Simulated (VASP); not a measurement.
Crystal: TlF3.

```
Tl F
1.0
     5.82500    0.00000    0.00000
     0.00000    7.02400    0.00000
     0.00000    0.00000    4.85100
Tl F
4 12
Direct
  0.37192 0.25000 0.03723
  0.12808 0.75000 0.53723
  0.87192 0.25000 0.46277
  0.62808 0.75000 0.96277
  0.52767 0.25000 0.62243
  0.97233 0.75000 0.12243
  0.02767 0.25000 0.87757
  0.47233 0.75000 0.37757
  0.16735 0.06596 0.34298
  0.33265 0.93404 0.84298
  0.66735 0.43404 0.15702
  0.83265 0.56596 0.65702
  0.83265 0.93404 0.65702
  0.66735 0.06596 0.15702
  0.33265 0.56596 0.84298
  0.16735 0.43404 0.34298
```

The cell isn't the ideal one: ions relaxed at fixed cell.

Base run:

- Program: VASP 6.6.1
- Functional: PBE
- Potentials or basis: VASP PAW PBE potentials, release 64 (Tl_d, F)
- Cutoff: 520 eV
- k mesh: 4 × 3 × 4
- Occupations: fermi-dirac, width 0.02 eV
- Spin: no spin polarisation

Its results: band gap on the k mesh 1.38 eV, indirect (least direct gap 1.43 eV); pressure 6.6 GPa; largest force 0.028 eV/Å.

Task: The run is repeated on the same cell with these changes: functional from PBE to r2SCAN; further incar settings from LREAL = Auto; ALGO = Fast; EDIFF = 1e-06; NBANDS = 82 to LREAL = Auto; ALGO = Normal; EDIFF = 1e-08; NBANDS = 82. What comes out?

Result: Band gap on the k mesh 1.93 eV, indirect (least direct gap 1.98 eV); pressure 0.4 GPa; largest force 0.104 eV/Å.

Caveats: spin-orbit coupling is left out, which as a rule narrows the gap of such compounds by several tenths of an eV; an odd mesh through Γ misses points on the zone boundary, where band edges often lie; the PAW data sets were made with another functional, which shifts forces and pressure a little (some runs).

Run times: of two timed runs behind this (inputs of 16 atoms), the shorter took 7.2 min of wall time and the longer 18 min, on one MPI rank of Intel Xeon Platinum 8488C (Sapphire Rapids). Among them: PBE single point, 7.2 min. Launch command: `mpirun -np 1 vasp_std > vasp.out`. The hosts were shared with other jobs, which can slow a run.
